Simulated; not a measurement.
## PdRh: equation of state with r2SCAN

Crystal: PdRh.

```
Pd Rh
1.0
     1.37921    0.79629    4.49525
    -1.37921    0.79629    4.49525
     0.00000   -1.59258    4.49525
Pd Rh
1 1
Direct
  0.00000 0.00000 0.00000
  0.50000 0.50000 0.50000
```

The cell comes from a database or a generator and needn't be the stable form of this composition.

```json
{"Program": "unnamed code", "Task": "equation of state", "Functional": "r2SCAN", "Potentials or basis": "all-electron LAPW, scalar-relativistic", "Basis error allowed": "0.001 eV/atom", "k mesh": "11 × 11 × 11", "Occupations": "fermi-dirac, width 0.05 eV", "Spin": "no spin polarisation"}
```

| Property | Result |
| --- | --- |
| Equilibrium volume | 14.30 Å³/atom |
| Bulk modulus at fixed shape and positions | 231 GPa |
| Pressure derivative of the bulk modulus | 5.4 |

Energy against volume, from the lowest point:
| volume (Å³/atom) | energy (meV/atom) |
| --- | --- |
| 13.922 | 7.32 |
| 14.218 | 0.00 |
| 14.515 | 1.85 |
| 14.811 | 11.75 |
| 15.107 | 28.68 |
| 15.403 | 51.76 |
| 15.699 | 80.20 |

All runs of the series together: 13 min on 1 thread of Arm Neoverse N1 (shared host).

Caveat: the cell was scaled at fixed shape and fractional positions, which overstates the stiffness of a crystal with free parameters, most of all of layers and chains.
